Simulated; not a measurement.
TiClO, a database entry at a rescaled volume

```
Ti Cl O
1.0
     3.75051    0.00000    0.00000
     0.00000    3.34478    0.00000
     0.00000    0.00000    7.94633
Ti Cl O
2 2 2
Cartesian
  0.0000 1.6724 0.9695
  1.8753 0.0000 6.9769
  0.0000 0.0000 2.5428
  1.8753 1.6724 5.4035
  0.0000 0.0000 7.4298
  1.8753 1.6724 0.5165
```

Single point with PBE, no spin polarisation. Cutoff 420 eV, PAW datasets, 7×8×4 Γ-centred k mesh, fermi-dirac filling (width 0.01 eV).

Q: Is it stable against the elements?

A: -2.23 eV an atom against the elements' usual phases (free molecules for gases, crystals otherwise, with no correction for O₂ or N₂), so it is bound against them; other compounds may still compete. Relaxing would lower it.

Q: Metal or insulator?

A: It is a metal, with about 6.1 states/eV a cell as the mean within 0.25 eV of the Fermi level, mostly Ti d (88 %).

Q: Which element gives electrons and which takes them?

A: Bader charges in e: Ti +1.89, Cl -0.62, O -1.26. In the mean Ti gives up most and O takes most.

Q: Describe some of the short contacts.

A: Ti–O at 1.93 Å: least valence density 0.73 e/Å³ and ELF 0.19 there. Cl–Ti at 2.30 Å: least valence density 0.50 e/Å³ and ELF 0.18 there. Both are smooth PAW fields, read partly inside the augmentation spheres.

Origin: a database entry at a rescaled volume. Caveats: many states at the Fermi level without spin polarisation, so a magnetic state may lie lower; correlation that this level lacks may open a gap in such a compound; atoms or cell far from equilibrium.

Timing: the run behind this (6 atoms in its input) needed 61 s on one thread (processor not recorded). The program was a development build.
